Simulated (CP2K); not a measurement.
# CrN (F-43m) in CP2K: settings compared

Aim: see how the results for CrN move with the level of theory and the settings. Levels: r2SCAN, SCAN, TASK. Tasks: band structure.

All numbers are computed with CP2K 2026.2; they aren't measurements. Logs are shortened: lines on timing, memory, paths and dates and some standing lists are left out, and cuts for length are marked.

## 1. The structure

The structure is cubic, space group F-43m (No. 216). Conventional cell: a = 4.400 Å, b = 4.400 Å, c = 4.400 Å, α = 90.00°, β = 90.00°, γ = 90.00°. Cr (site symmetry -43m) is surrounded by 4 N at 1.91 Å. N (site symmetry -43m) has 4 Cr at 1.91 Å as nearest neighbours.

The cell comes from a database or a generator and needn't be the stable form of this composition.

## 2. Band structure, r2SCAN, collinear spin, ferromagnetic start

Input file crn_bands.inp:

```
&GLOBAL
  PROJECT crn_bands
  RUN_TYPE ENERGY_FORCE
  PRINT_LEVEL LOW
&END GLOBAL
&FORCE_EVAL
  METHOD QS
  STRESS_TENSOR ANALYTICAL
  &DFT
    BASIS_SET_FILE_NAME BASIS_MOLOPT_UZH
    POTENTIAL_FILE_NAME POTENTIAL_UZH
    UKS T
    MULTIPLICITY 4
    &MGRID
      CUTOFF 675
      REL_CUTOFF 60
      NGRIDS 5
    &END MGRID
    &QS
      METHOD GPW
      EPS_DEFAULT 1.0E-9
    &END QS
    &KPOINTS
      SCHEME MONKHORST-PACK 10 10 10
      GAMMA_CENTERED T
      SYMMETRY T
      SYMMETRY_BACKEND SPGLIB
    &END KPOINTS
    &SCF
      SCF_GUESS ATOMIC
      EPS_SCF 1.0E-6
      MAX_SCF 150
      ADDED_MOS 13 16
      CHOLESKY OFF
      EPS_EIGVAL 1.0E-7
      &DIAGONALIZATION ON
        ALGORITHM STANDARD
      &END DIAGONALIZATION
      &MIXING ON
        METHOD PULAY_MIXING
        ALPHA 0.4
        BETA 1.5
        NBUFFER 6
      &END MIXING
      &SMEAR ON
        METHOD FERMI_DIRAC
        ELECTRONIC_TEMPERATURE [K] 580.226
      &END SMEAR
    &END SCF
    &XC
      &XC_FUNCTIONAL
        &MGGA_X_R2SCAN
        &END MGGA_X_R2SCAN
        &MGGA_C_R2SCAN
        &END MGGA_C_R2SCAN
      &END XC_FUNCTIONAL
    &END XC
    &PRINT
      &KPOINTS ON
      &END KPOINTS
      &MULLIKEN ON
      &END MULLIKEN
      &MO ON
        ENERGIES T
        OCCUPATION_NUMBERS T
        &EACH
          QS_SCF 0
        &END EACH
        ADD_LAST NUMERIC
      &END MO
      &BAND_STRUCTURE
        FILE_NAME bands.bs
        ADDED_MOS 6
        &KPOINT_SET
          UNITS B_VECTOR
          NPOINTS 8
          SPECIAL_POINT GAMMA 0.00000000 0.00000000 0.00000000
          SPECIAL_POINT X 0.50000000 0.00000000 0.50000000
          SPECIAL_POINT W 0.50000000 0.25000000 0.75000000
          SPECIAL_POINT K 0.37500000 0.37500000 0.75000000
          SPECIAL_POINT GAMMA 0.00000000 0.00000000 0.00000000
          SPECIAL_POINT L 0.50000000 0.50000000 0.50000000
          SPECIAL_POINT U 0.62500000 0.25000000 0.62500000
          SPECIAL_POINT W 0.50000000 0.25000000 0.75000000
          SPECIAL_POINT L 0.50000000 0.50000000 0.50000000
          SPECIAL_POINT K 0.37500000 0.37500000 0.75000000
        &END KPOINT_SET
        &KPOINT_SET
          UNITS B_VECTOR
          NPOINTS 8
          SPECIAL_POINT U 0.62500000 0.25000000 0.62500000
          SPECIAL_POINT X 0.50000000 0.00000000 0.50000000
        &END KPOINT_SET
      &END BAND_STRUCTURE
    &END PRINT
  &END DFT
  &SUBSYS
    &CELL
      ABC 3.1110693300 3.1110693300 3.1110693300
      ALPHA_BETA_GAMMA 59.9999999997 60.0000000003 59.9999999999
      PERIODIC XYZ
    &END CELL
    &COORD
      SCALED
      Cr  0.7500000000 0.7500000000 0.7500000000
      N   0.0000000000 0.0000000000 0.0000000000
    &END COORD
    &KIND Cr
      BASIS_SET TZVP-MOLOPT-SCAN-GTH-q14
      POTENTIAL GTH-SCAN-q14
      MAGNETIZATION 3.0
    &END KIND
    &KIND N
      BASIS_SET TZVP-MOLOPT-SCAN-GTH-q5
      POTENTIAL GTH-SCAN-q5
    &END KIND
    &PRINT
      &ATOMIC_COORDINATES ON
      &END ATOMIC_COORDINATES
      &CELL ON
      &END CELL
    &END PRINT
  &END SUBSYS
  &PRINT
    &FORCES ON
    &END FORCES
    &STRESS_TENSOR ON
    &END STRESS_TENSOR
  &END PRINT
&END FORCE_EVAL
```

Potentials or basis: POTENTIAL_UZH Cr GTH-SCAN-q14, N GTH-SCAN-q5; TZVP-MOLOPT-SCAN-GTH basis.

On the command line:

```bash
$ OMP_NUM_THREADS=1 cp2k.psmp -i crn_bands.inp -o crn_bands.out
```

crn_bands.out:

```text

 CP2K| version string:                                       CP2K version 2026.2
 CP2K| Input file name                                             crn_bands.inp

 GLOBAL| Force Environment number                                              1
 GLOBAL| Basis set file name                                    BASIS_MOLOPT_UZH
 GLOBAL| Potential file name                                       POTENTIAL_UZH
 GLOBAL| MM Potential file name                                     MM_POTENTIAL
 GLOBAL| Coordinate file name                                      __STD_INPUT__
 GLOBAL| Method name                                                        CP2K
 GLOBAL| Project name                                                  crn_bands
 GLOBAL| Run type                                                   ENERGY_FORCE
 GLOBAL| FFT library                                                       FFTW3
 GLOBAL| Diagonalization library                                       ScaLAPACK
 GLOBAL| Cholesky decomposition library                                ScaLAPACK
 GLOBAL| DGEMM library                                                      BLAS
 GLOBAL| Direct generalized diagonalization requested                          F
 GLOBAL| Matrix multiplication library                                 ScaLAPACK
 GLOBAL| Global print level                                                  LOW
 GLOBAL| Total number of message passing processes                             1
 GLOBAL| Number of threads for this process                                    1
 GLOBAL| CPU model name                                                  UNKNOWN

 CELL| Volume [angstrom^3]:                                            21.291883
 CELL| Vector a [angstrom]:       3.111     0.000     0.000   |a| =     3.111069
 CELL| Vector b [angstrom]:       1.556     2.694     0.000   |b| =     3.111069
 CELL| Vector c [angstrom]:       1.556     0.898     2.540   |c| =     3.111069
 CELL| Angle (b,c), alpha [degree]:                                    60.000000
 CELL| Angle (a,c), beta  [degree]:                                    60.000000
 CELL| Angle (a,b), gamma [degree]:                                    60.000000
 CELL| Numerically orthorhombic:                                              NO
 CELL| Periodicity                                                           XYZ

 CELL_REF| Volume [angstrom^3]:                                        21.291883
 CELL_REF| Vector a [angstrom     3.111     0.000     0.000   |a| =     3.111069
 CELL_REF| Vector b [angstrom     1.556     2.694     0.000   |b| =     3.111069
 CELL_REF| Vector c [angstrom     1.556     0.898     2.540   |c| =     3.111069
 CELL_REF| Angle (b,c), alpha [degree]:                                60.000000
 CELL_REF| Angle (a,c), beta  [degree]:                                60.000000
 CELL_REF| Angle (a,b), gamma [degree]:                                60.000000
 CELL_REF| Numerically orthorhombic:                                          NO
 CELL_REF| Periodicity                                                       XYZ

[... 8 lines left out ...]
 TOTAL NUMBERS AND MAXIMUM NUMBERS

  Total number of            - Atomic kinds:                                   2
                             - Atoms:                                          2
                             - Shell sets:                                     2
                             - Shells:                                        18
                             - Primitive Cartesian functions:                 11
                             - Cartesian basis functions:                     59
                             - Spherical basis functions:                     52

  Maximum angular momentum of- Orbital basis functions:                        3
                             - Local part of the GTH pseudopotential:          2
                             - Non-local part of the GTH pseudopotential:      3

 MODULE QUICKSTEP: ATOMIC COORDINATES IN ANGSTROM

   Atom Kind Element         X             Y             Z       Z(eff)     Mass
      1    1 Cr   24      4.666604      2.694265      1.905133  14.0000  51.9961
      2    2 N     7      0.000000      0.000000      0.000000   5.0000  14.0067

 SCF PARAMETERS         Density guess:                                    ATOMIC
                        --------------------------------------------------------
                        max_scf:                                             150
                        max_scf_history:                                       0
                        max_diis:                                              4
[... 5 lines left out ...]
                        --------------------------------------------------------
                        level_shift [a.u.]:                             0.000000
                        added MOs                                        13   16
[... 79 lines left out ...]
 Number of molecular orbitals:                                                24

 Number of orbital functions:                                                 52
 Number of independent orbital functions:                                     52

 SCF WAVEFUNCTION OPTIMIZATION

  Step     Update method      Time    Convergence         Total energy    Change
  ------------------------------------------------------------------------------
     1 NoMix/Diag. 0.40E+00    9.8     0.41332354       -95.4476892522 -9.54E+01
     2 Pulay/Diag. 0.40E+00   11.8     0.20106571       -97.3719761359 -1.92E+00
     3 Pulay/Diag. 0.40E+00   11.8     0.07312369       -95.6934856668  1.68E+00
     4 Pulay/Diag. 0.40E+00   11.9     0.03882459       -95.0652087186  6.28E-01
     5 Pulay/Diag. 0.40E+00   11.6     0.00940931       -95.3319431979 -2.67E-01
     6 Pulay/Diag. 0.40E+00   11.7     0.00230788       -95.2297909663  1.02E-01
     7 Pulay/Diag. 0.40E+00   11.8     0.00057413       -95.2372908907 -7.50E-03
     8 Pulay/Diag. 0.40E+00   11.8     0.00078923       -95.2406282553 -3.34E-03
     9 Pulay/Diag. 0.40E+00   11.8     0.00020224       -95.2476046094 -6.98E-03
    10 Pulay/Diag. 0.40E+00   11.8     0.00055463       -95.2471478997  4.57E-04
    11 Pulay/Diag. 0.40E+00   11.9     0.00010963       -95.2486719540 -1.52E-03
    12 Pulay/Diag. 0.40E+00   11.8     0.00015058       -95.2487529673 -8.10E-05
    13 Pulay/Diag. 0.40E+00   11.8     0.00007875       -95.2480121497  7.41E-04
    14 Pulay/Diag. 0.40E+00   11.8     0.00002159       -95.2470783172  9.34E-04
    15 Pulay/Diag. 0.40E+00   11.8     0.00003605       -95.2470131038  6.52E-05
    16 Pulay/Diag. 0.40E+00   11.8     0.00001216       -95.2468566775  1.56E-04
    17 Pulay/Diag. 0.40E+00   11.8     0.00000742       -95.2469221102 -6.54E-05
    18 Pulay/Diag. 0.40E+00   11.8     0.00000577       -95.2469385442 -1.64E-05
    19 Pulay/Diag. 0.40E+00   11.8     0.00000222       -95.2469134882  2.51E-05
    20 Pulay/Diag. 0.40E+00   11.9     0.00000409       -95.2468901193  2.34E-05
    21 Pulay/Diag. 0.40E+00   11.8     0.00000742       -95.2469013963 -1.13E-05
    22 Pulay/Diag. 0.40E+00   11.8     0.00000033       -95.2469021559 -7.60E-07

  *** SCF run converged in    22 steps ***

  Electronic density on regular grids:        -18.9999999490        0.0000000510
  Core density on regular grids:               18.9999999937       -0.0000000063
  Total charge density on r-space grids:        0.0000000447
  Total charge density g-space grids:           0.0000000447

  Overlap energy of the core charge distribution:               0.00000000000239
  Self energy of the core charge distribution:               -170.68376164982021
  Core Hamiltonian energy:                                     46.07225598965931
  Hartree energy:                                              41.81190208905493
  Exchange-correlation energy:                                -12.44708190337594
  Electronic entropic energy:                                  -0.00021668134735
  Fermi energy:                                                 0.41786959343869

  Total energy:                                               -95.24690215586550
  Total energy (extrapolated to T->0):                        -95.24679381519182

 MO| ALPHA EIGENVALUES AND OCCUPATION NUMBERS FOR K POINT 1
 MO|
 MO|  Index      Eigenvalue [a.u.]        Eigenvalue [eV]             Occupation
 MO|      1              -2.392302             -65.097838               1.000000
 MO|      2              -1.302789             -35.450687               1.000000
 MO|      3              -1.297979             -35.319815               1.000000
 MO|      4              -1.297979             -35.319815               1.000000
 MO|      5              -0.187281              -5.096187               1.000000
 MO|      6               0.164491               4.476029               1.000000
[... 412 lines left out ...]
 MO|     23               1.705762              46.416145               0.000000
 MO|     24               1.903870              51.806946               0.000000
 MO| Sum:                                                               9.000000
 MO| E(Fermi):            0.417870 a.u.         11.370810 eV
 MO| Band gap:            0.120289 a.u.          3.273220 eV

 [... the levels of further k-points ...]

  Integrated spin density:                                          2.2231376339
  Integrated absolute spin density:                                 2.5544471447

 !-----------------------------------------------------------------------------!
                     Mulliken Population Analysis

 #  Atom  Element  Kind  Atomic population (alpha,beta) Net charge  Spin moment
       1     Cr       1         7.928813     5.381784     0.689403     2.547028
       2     N        2         2.682756     3.006647    -0.689403    -0.323891
 # Total charge and spin       10.611569     8.388431     0.000000     2.223138

 !-----------------------------------------------------------------------------!

 KPOINTS| Band Structure Calculation
 KPOINTS| Number of k-point sets                                               2
 KPOINTS| Number of added MOs/bands                                            6
 KPOINTS| Number of k-points in set    1                                      73
 KPOINTS| In units of b-vector [2pi/Bohr]
 KPOINTS| Special point     1       GAMMA     0.000000     0.000000     0.000000
 KPOINTS| Special point     2           X     0.500000     0.000000     0.500000
 KPOINTS| Special point     3           W     0.500000     0.250000     0.750000
 KPOINTS| Special point     4           K     0.375000     0.375000     0.750000
 KPOINTS| Special point     5       GAMMA     0.000000     0.000000     0.000000
 KPOINTS| Special point     6           L     0.500000     0.500000     0.500000
 KPOINTS| Special point     7           U     0.625000     0.250000     0.625000
 KPOINTS| Special point     8           W     0.500000     0.250000     0.750000
 KPOINTS| Special point     9           L     0.500000     0.500000     0.500000
 KPOINTS| Special point    10           K     0.375000     0.375000     0.750000
 KPOINTS| Number of k-points in set    2                                       9
 KPOINTS| In units of b-vector [2pi/Bohr]
 KPOINTS| Special point     1           U     0.625000     0.250000     0.625000
 KPOINTS| Special point     2           X     0.500000     0.000000     0.500000

 ENERGY| Total FORCE_EVAL ( QS ) energy [hartree]            -95.246895538996469

 FORCES| Atomic forces [hartree/bohr]
 FORCES|   Atom     x               y               z               |f|
 FORCES|      1  1.83527915E-06  1.74663714E-06  4.92958323E-09   2.53357754E-06
 FORCES|      2  1.19578591E-04  1.14182393E-04  5.67383891E-07   1.65338986E-04
 FORCES| Sum     1.21413870E-04  1.15929030E-04  5.72313474E-07
 FORCES| Total atomic force                                       1.67872557E-04

 STRESS| Analytical stress tensor [bar]
 STRESS|                        x                   y                   z
 STRESS|      x        6.01529104013E+04  -4.24113557436E+00  -3.01338241074E+00
 STRESS|      y       -4.24113557436E+00   6.01608114896E+04  -2.72912950576E+00
 STRESS|      z       -3.01338241074E+00  -2.72912950576E+00   6.01573801932E+04
 STRESS| 1/3 Trace                                             6.01570340280E+04
 STRESS| Determinant                                           2.17700407098E+14

 STRESS| Eigenvectors and eigenvalues of the analytical stress tensor [bar]
 STRESS|                        1                   2                   3
 STRESS| Eigenvalues   6.01492184287E+04   6.01588442505E+04   6.01630394048E+04
 STRESS|      x           0.809467565633     -0.505733258974     -0.298322193200
 STRESS|      y           0.397799243922      0.098648686592      0.912153604481
 STRESS|      z           0.431877322539      0.857031100603     -0.281033220235
```

Wall time 5.1 min (1 thread of Arm Neoverse V2, shared host); peak memory 0.4 GiB.

What came out:

```
Free energy      : -2591.7998 eV
Net moment       : 2.22 μB per cell
Absolute moment  : 2.55 μB per cell
Site moments     : Cr +2.55; N -0.32 μB
Mulliken charges : Cr +0.69; N -0.69 e
```

Caveat: Mulliken charges move with the basis; the basis of atomic orbitals isn't converged, which shifts pressures, moduli and gaps; a cell with one magnetic atom can't hold antiferromagnetic order, which such compounds often take.

(Continued in part 2 of 2.)
